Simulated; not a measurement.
Input and command of a calculation (plane waves; scalar-relativistic PAW potentials unless the input names others):

```yaml
crystal:
  lattice:
    - [0.0, 5.1178441479, 5.1178441479]
    - [5.1178441479, 0.0, 5.1178441479]
    - [5.1178441479, 5.1178441479, 0.0]
  atoms:
    - { symbol: Ca, position: [0.75, 0.75, 0.75] }
    - { symbol: Ca, position: [0.25, 0.25, 0.25] }
    - { symbol: Be, position: [0.5, 0.5, 0.5] }
    - { symbol: Be, position: [0.0, 0.0, 0.0] }
    - { symbol: Be, position: [0.5647153074, 0.7885782802, 0.4352846926] }
    - { symbol: Be, position: [0.2885782802, 0.0647153074, 0.9352846926] }
    - { symbol: Be, position: [0.0647153074, 0.2885782802, 0.7114217198] }
    - { symbol: Be, position: [0.7114217198, 0.0647153074, 0.2885782802] }
    - { symbol: Be, position: [0.2885782802, 0.9352846926, 0.7114217198] }
    - { symbol: Be, position: [0.0647153074, 0.9352846926, 0.2885782802] }
    - { symbol: Be, position: [0.7114217198, 0.2885782802, 0.9352846926] }
    - { symbol: Be, position: [0.4352846926, 0.5647153074, 0.7885782802] }
    - { symbol: Be, position: [0.7885782802, 0.4352846926, 0.5647153074] }
    - { symbol: Be, position: [0.5647153074, 0.2114217198, 0.7885782802] }
    - { symbol: Be, position: [0.5647153074, 0.4352846926, 0.2114217198] }
    - { symbol: Be, position: [0.7885782802, 0.2114217198, 0.4352846926] }
    - { symbol: Be, position: [0.2114217198, 0.5647153074, 0.4352846926] }
    - { symbol: Be, position: [0.2114217198, 0.7885782802, 0.5647153074] }
    - { symbol: Be, position: [0.4352846926, 0.7885782802, 0.2114217198] }
    - { symbol: Be, position: [0.9352846926, 0.2885782802, 0.0647153074] }
    - { symbol: Be, position: [0.9352846926, 0.7114217198, 0.2885782802] }
    - { symbol: Be, position: [0.2885782802, 0.7114217198, 0.0647153074] }
    - { symbol: Be, position: [0.9352846926, 0.0647153074, 0.7114217198] }
    - { symbol: Be, position: [0.7114217198, 0.9352846926, 0.0647153074] }
    - { symbol: Be, position: [0.0647153074, 0.7114217198, 0.9352846926] }
    - { symbol: Be, position: [0.7885782802, 0.5647153074, 0.2114217198] }
    - { symbol: Be, position: [0.4352846926, 0.2114217198, 0.5647153074] }
    - { symbol: Be, position: [0.2114217198, 0.4352846926, 0.7885782802] }
kpoints:
  mp_grid: { grid: [6, 6, 6] }
hamiltonian:
  xc: pbe
  pseudopotentials: { kind: nc, accuracy: standard }
scf:
  occupations: { method: gaussian, width: 0.1 }
  algorithm: density_mixing
  lower_state_search: "off"
output:
  forces: true
  eigenvalues: true
  stress: true
```

```bash
dft run input.yaml --threads 1 --pin off --max-ram 2560MiB --backend cpu --events-out ev --progress --plain --runs-dir out
```

Abridged log:
```
Basis set: ecut = 1197.300995 eV, 25125 PW (Γ), exchange–correlation on 180×180×180 points (8 copies of the dense FFT grid, shifted against one another)
Bands: 90, of which v1, the nominal top of the filled ones, is band 62 counted from 1 (61 counted from 0)
Symmetry: 48 space group operations
k-points: 16 of 216
SCF iter   1: F=—  HF=-11983.768711 eV  |F-HF|=—  |Δ(HF+E_count)|=         —  Δρ=4.07e-2  dr2=4.23e0  ethr=3.10e-3  ⟨swp⟩=11.6  Hψ=9061  notcnv=0  defer=102
SCF iter   2: F=—  HF=-11983.031731 eV  |F-HF|=—  |Δ(HF+E_count)|=   7.37e-1  Δρ=2.22e-2  dr2=1.87e0  ethr=3.10e-3  ⟨swp⟩=1.0  Hψ=1664  notcnv=0  defer=163
SCF iter   3: F=—  HF=-11982.519744 eV  |F-HF|=—  |Δ(HF+E_count)|=   5.12e-1  Δρ=3.89e-3  dr2=2.84e-2  ethr=1.51e-3  ⟨swp⟩=3.0  Hψ=1709  notcnv=0  defer=322
SCF iter   4: F=—  HF=-11982.513763 eV  |F-HF|=—  |Δ(HF+E_count)|=   5.98e-3  Δρ=6.04e-4  dr2=2.66e-3  ethr=2.29e-5  ⟨swp⟩=2.1  Hψ=1987  notcnv=0  defer=322
SCF iter   5: F=—  HF=-11982.513035 eV  |F-HF|=—  |Δ(HF+E_count)|=   7.27e-4  Δρ=1.55e-4  dr2=8.65e-5  ethr=2.14e-6  ⟨swp⟩=2.0  Hψ=1483  notcnv=0  defer=322
SCF iter   6: F=—  HF=-11982.513568 eV  |F-HF|=—  |Δ(HF+E_count)|=   5.33e-4  Δρ=2.75e-5  dr2=1.63e-6  ethr=6.97e-8  ⟨swp⟩=2.0  Hψ=1710  notcnv=0  defer=322
SCF iter   7: F=-11982.513568 eV  HF=-11982.513568 eV  |F-HF|=1.16e-9  |Δ(HF+E_count)|=   9.99e-8  Δρ=4.41e-6  dr2=3.66e-8  ethr=8.06e-11  ⟨swp⟩=14.8  Hψ=9213  notcnv=0
SCF 1 converged in 7 iterations: F = -11982.513568 eV  dr2 = 3.66e-8
SCF converged after 7 iterations
Free energy (F): -11982.513568 eV
Harris-Foulkes:  -11982.513568 eV  (|F-HF|=1.16e-9)
Internal energy: -11982.493287 eV  (E = F + TS)
E sigma→0 (E₀):  -11982.503427 eV
Entropy (-TS):   -0.020281 eV (-0.724 meV/atom)
Fermi energy:    7.738671 eV
--- Forces (eV/Å), atoms counted from 1 ---
  atom   1  Ca     0.00000000     0.00000000     0.00000000
  atom   2  Ca     0.00000000     0.00000000     0.00000000
  atom   3  Be     0.00000000     0.00000000     0.00000000
  atom   4  Be     0.00000000     0.00000000     0.00000000
  atom   5  Be     0.01716251     0.00000000     0.01042302
  atom   6  Be     0.00000000     0.01716251     0.01042302
  atom   7  Be     0.00000000    -0.01716251     0.01042302
  atom   8  Be     0.01042302     0.00000000    -0.01716251
  atom   9  Be    -0.01042302     0.00000000     0.01716251
  atom  10  Be     0.01716251     0.01042302     0.00000000
  atom  11  Be     0.01716251    -0.01042302     0.00000000
  atom  12  Be     0.01042302     0.01716251     0.00000000
  atom  13  Be     0.00000000     0.01042302     0.01716251
  atom  14  Be     0.00000000     0.01042302    -0.01716251
  atom  15  Be    -0.01042302    -0.01716251     0.00000000
  atom  16  Be    -0.01042302     0.01716251     0.00000000
  atom  17  Be     0.00000000    -0.01042302    -0.01716251
  atom  18  Be     0.01042302    -0.01716251     0.00000000
  atom  19  Be     0.00000000    -0.01042302     0.01716251
  atom  20  Be     0.01042302     0.00000000     0.01716251
  atom  21  Be     0.00000000     0.01716251    -0.01042302
  atom  22  Be    -0.01716251     0.01042302     0.00000000
  atom  23  Be    -0.01716251    -0.01042302     0.00000000
  atom  24  Be     0.00000000    -0.01716251    -0.01042302
  atom  25  Be    -0.01042302     0.00000000    -0.01716251
  atom  26  Be    -0.01716251     0.00000000     0.01042302
  atom  27  Be    -0.01716251     0.00000000    -0.01042302
  atom  28  Be     0.01716251     0.00000000    -0.01042302
--- Stress (GPa, compression-positive) ---
        0.640011       0.000000       0.000000
        0.000000       0.640011       0.000000
        0.000000       0.000000       0.640011
  P = ⅓ Tr σ = 0.6400 GPa (6.400 kbar)
```

Apart from outputs, empty bands and the relaxation, which only the reference makes, the input differs from a reference run on usual settings in hamiltonian.pseudopotentials: not typed → {"kind": "nc", "accuracy": "standard"}; scf.algorithm: not typed → "density_mixing"; scf.lower_state_search: not typed → "off"; basis.ecutwfc: 420 → not typed. The reference, at the same geometry, ended its own course with pressure -0.01 GPa, largest force 0.003 eV/Å, no gap on the mesh. This run converged in 7 SCF iterations with a total energy on another zero, pressure 0.64 GPa, largest force 0.020 eV/Å, no gap on the mesh.

Time: 100 s on 1 thread of Intel(R) Xeon(R) Platinum 8259CL CPU @ 2.50GHz (Skylake/Cascade Lake), with other jobs on the host, peak memory 1.8 GiB.